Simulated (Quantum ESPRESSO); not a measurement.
MnAu:

```
CELL_PARAMETERS angstrom
3.20776 0.00000 0.00000
0.00000 3.20776 0.00000
0.00000 0.00000 3.20776
ATOMIC_POSITIONS crystal
Au 0.00000 0.00000 0.00000
Mn 0.50000 0.50000 0.50000
```

The cell comes from a database or a generator and needn't be the stable form of this composition.

```yaml
Program: Quantum ESPRESSO 7.5
Task: single point
Functional: PBEsol
Potentials_or_basis: GBRV 1.5 PBEsol
Cutoff: 612 eV
Density_cutoff: 4898 eV
k_mesh: 8 × 8 × 8
Occupations: fermi-dirac, width 0.05 eV
Spin: collinear spin, ferromagnetic start
Starting_moments: "[0.0, 4.0] μB"
```

On this cell: pressure -6.1 GPa; largest force zero by symmetry; net moment 4.09 μB per cell; site moments Au +0.08; Mn +3.91 μB; band gap on the k mesh none (metal or under the smearing width).

The same run follows on a disturbed copy (atoms moved at random, drawn with an rms of 0.05 Å):

```xyz
2
Lattice="3.2078 0.0000 0.0000 0.0000 3.2078 0.0000 0.0000 0.0000 3.2078" Properties=species:S:1:pos:R:3 pbc="T T T"
Au   -0.0021   -0.0116   -0.0691
Mn    1.6053    1.6502    1.5995
```

Problem. What does the disturbed cell give?

Solution. The energy (extrapolated to zero smearing) moves by +7.2 meV/atom; pressure -5.8 GPa; largest force 0.338 eV/Å; net moment 4.09 μB per cell; site moments Au +0.09; Mn +3.88 μB; band gap on the k mesh none (metal or under the smearing width).

Forces on the atoms (eV/Å):
```
Au   0.014  0.225  0.251
Mn  -0.014 -0.225 -0.251
```

Stress tensor (GPa, compression positive):
```
-5.67  0.02  0.02
 0.02 -5.82  0.30
 0.02  0.30 -5.86
```

Of two timed runs behind this (PBEsol single point; inputs of 2 atoms), the shorter needed 25 s of wall time and the longer 1.8 min, on 2 MPI ranks of Arm Neoverse V1. Launch command of the longer: `OMP_NUM_THREADS=1 mpirun -n 2 pw.x -nk 2 -in pw.in > pw.out`. The hosts were shared, so the times are rough.
